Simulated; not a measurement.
Mg₂Ge (Fm-3m) from a database of computed structures, relaxed with r2SCAN. The symmetry is Fm-3m (No. 225, cubic); a = 6.366 Å in the conventional setting, 21.50 Å³ an atom. Around Mg lie 4 Ge at 2.76 Å; around Ge lie 8 Mg at 2.76 Å.

The axes x, y and z are those of this cell:
```xyz
3
Lattice="0.0000 3.1831 3.1831 3.1831 0.0000 3.1831 3.1831 3.1831 0.0000" Properties=species:S:1:pos:R:3 pbc="T T T"
Mg    4.7747    4.7747    4.7747
Mg    1.5916    1.5916    1.5916
Ge    0.0000    0.0000    0.0000
```

Unstrained: r2SCAN gives an indirect gap of 0.438 eV, from Γ to X; the least direct gap is 1.669 eV at Γ. The HSE06 gap is indirect, 0.512 eV (Γ to X), below the direct gap of 1.752 eV at Γ. Meshes: r2SCAN 8×8×8, HSE06 6×6×6. Strains are changes of length per length. After each strain the atoms were relaxed again with r2SCAN within the symmetry that the strain leaves, so tilts or polar shifts that break it weren't tested; points keep the names that they have in the unstrained zone. Calculated for a static, non-magnetic cell.

Problem. Estimate what uniaxial +2.85 % along z, other directions held does to the gap.

Solution. r2SCAN: the gap goes from 0.438 to 0.372 eV (-0.066 eV); with r2SCAN the top three valence levels at Γ, degenerate before, become 2+1 from the top over 136 meV. HSE06: the gap goes from 0.512 to 0.446 eV (-0.066 eV). The r2SCAN energy rises by 6.5 meV an atom.

Problem. One strain changed the r2SCAN stress by xx +5.89, yy +5.89, zz +5.89 GPa (compression positive) and the gap by -0.076 eV (r2SCAN), -0.071 eV (HSE06). Which kind of strain was it, and roughly how large?

Solution. Isotropic -2.9 % on every length. The pattern of the stress gives the kind; the size needs the stiffness, so it is an estimate.

The runs are scalar-relativistic, without spin-orbit coupling.

The meshes of the hybrids are coarse, so their gaps aren't converged to the digits shown.

The splittings at Γ are without spin-orbit coupling, which regroups them where it is of like size or larger.

Wall-clock times with 3 atoms in the input: r2SCAN single point (3 runs), 0.76 to 6.6 s each; HSE06 single point (3 runs), 18 to 91 s each. They ran on 4 threads of AMD EPYC 9R45 (Zen 5) or Arm Neoverse N1. Launch command of the longest: `dft run input.yaml --threads 4 --pin off --max-ram 3686MiB --backend cpu --events-out ev --progress --plain --runs-dir out`. The times give a sense of scale, and aren't a controlled comparison. The hosts were shared with other jobs. The program was a development build.
